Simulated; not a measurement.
## ³³S NMR of the central transition in Ba₂SiS₄

Cell: a Materials Project structure (computed, not necessarily an observed phase), atoms as given.

```cif
data_Ba2SiS4
_symmetry_space_group_name_H-M 'Pnma'
_symmetry_Int_Tables_number 62
_cell_length_a 8.9836
_cell_length_b 6.8232
_cell_length_c 12.2551
_cell_angle_alpha 90.000
_cell_angle_beta 90.000
_cell_angle_gamma 90.000
loop_
_atom_site_label
_atom_site_type_symbol
_atom_site_symmetry_multiplicity
_atom_site_Wyckoff_symbol
_atom_site_fract_x
_atom_site_fract_y
_atom_site_fract_z
Ba1 Ba 4 c 0.4820 0.2500 0.8279
Ba5 Ba 4 c 0.1318 0.2500 0.0824
Si Si 4 c 0.2306 0.2500 0.4238
S13 S 8 d 0.8225 0.9969 0.1478
S21 S 4 c 0.0033 0.7500 0.5938
S25 S 4 c 0.6901 0.7500 0.4127
```

One atom of each set is listed.

All values are calculated (DFT, r2SCAN, plane waves and PAW, scalar-relativistic, 500 eV cutoff, Γ-centred 3×4×3 k-points, Fermi–Dirac smearing 0.02 eV), not measured.

³³S has I = 3/2 and Q = -69.40 mb (Pyykkö 2018); at 11.7 T its Larmor frequency is ν₀ = 38.3 MHz. Only the quadrupole interaction is simulated: positions count from each site's isotropic chemical shift, and shift anisotropy, dipolar and J coupling are left out.

**Question.** Give C_Q, η, the quadrupolar product P_Q = |C_Q|(1 + η²/3)^½, the second-order isotropic shift and the breadth of the pattern (static powder) for each S site.

**Answer.** 

```json
{"site": "S13", "first shell": "1 Si at 2.11 Å; also 3 Ba at 3.23–3.31 Å", "C_Q (MHz)": "-14.6", "η": "0.08", "P_Q (MHz)": "14.6", "δ_QIS (ppm)": "-3630", "breadth (kHz)": "775"}
{"site": "S21", "first shell": "1 Si at 2.11 Å; also 2 Ba at 3.26–3.28 Å", "C_Q (MHz)": "-16.8", "η": "0.05", "P_Q (MHz)": "16.8", "δ_QIS (ppm)": "-4842", "breadth (kHz)": "1009"}
{"site": "S25", "first shell": "1 Si at 2.13 Å; also 2 Ba at 3.12–3.33 Å", "C_Q (MHz)": "-15.6", "η": "0.06", "P_Q (MHz)": "15.6", "δ_QIS (ppm)": "-4155", "breadth (kHz)": "873"}
```

δ_QIS = −(ν_Q²/30ν₀²)[I(I+1) − 3/4](1 + η²/3) × 10⁶ ppm with ν_Q = 3|C_Q|/[2I(2I−1)]; it falls as 1/B₀² in ppm, and the breadth as 1/B₀ in kHz.

At S13, S21 and S25 V_zz points along its bond to Si (within 6°) in each case.

With ν_Q/ν₀ up to 0.22, terms beyond second order are no longer negligible.

The run behind this (28 atoms in its input) took 4.6 min (wall time) on one thread of Arm Neoverse V1. The command was `dft run input.yaml --threads 1 --pin off --max-ram 2560MiB --backend cpu --events-out ev --progress --plain --runs-dir out`. The host was shared, and the program was a development build.
